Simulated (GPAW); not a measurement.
Runs of GPAW 26.7.0 on Ti. Symmetry: Im-3m, No. 229, cubic system. Conventional cell: a = 3.282 Å, b = 3.282 Å, c = 3.282 Å, α = 90.00°, β = 90.00°, γ = 90.00°. Ti (site symmetry m-3m) has 8 Ti at 2.84 Å as nearest neighbours. This isn't the form of Ti at room conditions, which is hcp.

| task | level | potentials or basis | U | cell | k mesh | cutoff (eV) | eigensolver | maxiter | optimizer | fmax | max steps | mesh quality | gap on the mesh (eV) | pressure (GPa) | relaxed volume (Å³/atom) |
| --- | --- | --- | --- | --- | --- | --- | --- | --- | --- | --- | --- | --- | --- | --- | --- |
| relaxation of cell and atoms | BLYP | PAW data sets generated in the run's folder for this functional, pw | - | relaxed | 11 × 11 × 11 | 600 | davidson | 150 | BFGS | 0.02 eV/Å | 40 | not flagged | none | 0.0 | (a) |
| band structure | LDA | the program's PAW data sets (release 1.2.1) made for this functional, pw | - | as given | 11 × 11 × 11 | 600 | - | 150 | - | - | - | not flagged | - | -11.4 | - |
| band structure | revTPSS | GPAW PAW data sets (gpaw-data 1.2.1), pw | - | as given | 11 × 11 × 11 | 600 | davidson | 150 | - | - | - | not flagged | - | -5.7 | - |
| relaxation of cell and atoms | BLYP+D3(BJ) | PAW data sets generated in the run's folder for this functional, pw | - | relaxed | 11 × 11 × 11 | 600 | davidson | 150 | LBFGS | 0.05 eV/Å | 40 | not flagged | none | -0.1 | 15.26 |
| band structure | PBEsol | PAW data sets generated in the run's folder for this functional, pw | - | as given | 11 × 11 × 11 | 600 | - | 150 | - | - | - | not flagged | - | -7.2 | - |
| band structure | BLYP | PAW data sets generated in the run's folder for this functional, pw | - | as given | 11 × 11 × 11 | 600 | davidson | 150 | - | - | - | not flagged | - | -0.9 | - |
| relaxation of cell and atoms | PBEsol+D3(BJ) | PAW data sets generated in the run's folder for this functional, pw | - | relaxed | 11 × 11 × 11 | 600 | - | 150 | LBFGS | 0.02 eV/Å | 100 | not flagged | none | 0.0 | 15.60 |
| single point | HSE06 | GPAW PAW data sets (gpaw-data 1.2.1), pw | - | as given | 5 × 5 × 5 | 450 | - | 60 | - | - | - | coarse | none | - | - |
| one-shot levels on a semilocal density | LDA | the program's PAW data sets (release 1.2.1) made for this functional, pw | - | as given | 7 × 7 × 7 | 500 | - | 150 | - | - | - | coarse | none | (b) | - |
| band structure | r2SCAN | GPAW PAW data sets (gpaw-data 1.2.1), pw | - | as given | 11 × 11 × 11 | 600 | - | 150 | - | - | - | not flagged | - | (c) | - |
| relaxation of cell and atoms | PBEsol | PAW data sets generated in the run's folder for this functional, pw | - | relaxed | 11 × 11 × 11 | 600 | - | 150 | BFGS | 0.02 eV/Å | 40 | not flagged | none | 0.0 | 16.47 |

Alike in all rows: no spin polarisation; smearing fermi-dirac 0.05 eV.

Q: Estimate the missing entries.

A: (a) 17.52; (b) -9.9; (c) -3.1.

Caveats: some runs use coarse meshes; the real-space grid changes only in steps as the cell moves (some runs); the PAW data sets were made with another functional, which shifts forces and pressure a little (some runs); pairwise dispersion overbinds metals, which lowers pressure and volume (some runs); the volume moved by -14 % from the deposited cell, more than functionals usually miss (some runs); the volume moved by -12 % from the deposited cell, more than functionals usually miss (some runs); the cutoff is short for stress and forces, so pressures can be off by a GPa or more (some runs); one-shot exact exchange on a metal's smeared states is rough (some runs).

A k mesh can miss the band edges.

A gap of «none» marks a metal or a gap under the smearing width.

Not every run made on this cell is shown here.

Timing: 11 timed runs behind this needed 22 s to 24 min of wall time each (median 33 s), on one thread of Arm Neoverse V1 or Arm Neoverse V2. Of these: LDA band structure, 22 s; PBEsol band structure, 26 s; PBEsol+D3(BJ) cell relaxation, 32 s; PBEsol cell relaxation, 33 s; r2SCAN band structure, 61 s; HSE06 single point, 24 min. The times give a sense of scale, and aren't a controlled comparison. The hosts were shared with other jobs.
